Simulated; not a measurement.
GaP at 2 GPa: from Born charge to LO–TO splitting and polaron coupling

All numbers below come from DFT LDA, scalar-relativistic, plane waves, PAW. Plane waves to 420 eV; Γ-centred k mesh 10×10×10; fixed occupations. No spin polarisation. Phonons by linear response, acoustic sum rule imposed.

The cell, relaxed at 2 GPa:
```xyz
2
Lattice="0.0000 2.6767 2.6767 2.6767 0.0000 2.6767 2.6767 2.6767 0.0000" Properties=species:S:1:pos:R:3 pbc="T T T"
Ga    0.0000    0.0000    0.0000
P     4.0150    4.0150    4.0150
```

The run warned that the force constants aren't converged on this k mesh, so the frequencies and all that is formed from them are rough.

Linear response gives ν_TO = 374.3 cm⁻¹, Born charges ±2.014 e (positive on Ga) and ε∞ = 10.499. The primitive cell holds 38.356 Å³, and the masses are 69.723 and 30.974 amu.

Problem. Find ν_LO and the static dielectric constant.

Solution. The long-wave field adds a restoring force: ω_LO² − ω_TO² = Z*²e²/(ε_vac ε∞ μV). In these units ν_LO² − ν_TO² = 4.92064×10⁷ Z*²/(μ V ε∞) cm⁻², with μ = m₁m₂/(m₁ + m₂) = 21.446 amu: 23098 cm⁻². So ν_LO = √(374.3² + 23098) = 404.0 cm⁻¹, and the run gives 404.0. Lyddane–Sachs–Teller then gives ε0 = ε∞ (ν_LO/ν_TO)² = 12.23, against 12.23 in the run (it forms both from the same three quantities, so the match checks the arithmetic only). Between ν_TO and ν_LO the dielectric function is negative and an undamped crystal reflects fully: a reststrahlen band from 24.8 to 26.7 μm.

Problem. What do the Clausius–Mossotti polarisability and the Szigeti charge come to?

Solution. With the Lorentz local field, α = (3V/4π)(ε∞ − 1)/(ε∞ + 2) = 6.96 Å³ for the pair, and e_S = 3Z*/(ε∞ + 2) = 0.48 e. The Born charge includes the electrons' response to the dipole's own local field, and e_S takes that enhancement out. The Lorentz field assumes point-like polarisable ions, a poor picture once ε∞ is this large, since the electron clouds then overlap or are shared, so both numbers are formal here.

Problem. How strongly does a slow electron couple to the LO mode?

Solution. For one isotropic parabolic band, Fröhlich's constant is α_F = (1/ε∞ − 1/ε0) √(m* Ry/ħω_LO), with Ry = 13.606 eV, ħω_LO = 50.1 meV and m* in free-electron masses: α_F = 0.0135 × 16.48 × √m* = 0.22 √m*. The band mass isn't part of this run; for m* = 0.1, 0.3 and 1 it gives 0.07, 0.12, 0.22. In weak coupling the polaron lies α_F ħω_LO below the band edge (6 meV at m* = 0.3) with a mass m*(1 + α_F/6); past α_F of about 5 or 6 that expansion fails. A semilocal functional's ε∞ tends to be too large, which taken alone lowers α_F.

Cost: 1 run of about 0.43 core-minutes, on AMD EPYC 9R45 (Zen 5) (shared hosts).

GaP comes out as a weakly polar semiconductor: most of its static screening is electronic, and the lattice raises the dielectric constant only from 10.499 to about 12.23. The bonds are largely covalent, built from sp³ hybrids on atoms of modest electronegativity difference. A Born charge of 2.014 e doesn't contradict this, since it measures the charge that flows as the bonds are distorted, not a static charge on each ion. Strong electronic screening then weakens the long-range field of the LO mode, which keeps both the LO–TO splitting and the Fröhlich coupling small.

The computed ε∞ lies above the measured value for GaP, probably because the LDA gap is too small, and this error by itself narrows the splitting. Coupling stays weak for all three trial masses, which suggests large, mobile polarons rather than self-trapped carriers. For real conduction electrons the single-mass formula is only a guide, as the minima of GaP lie near X and are strongly anisotropic.
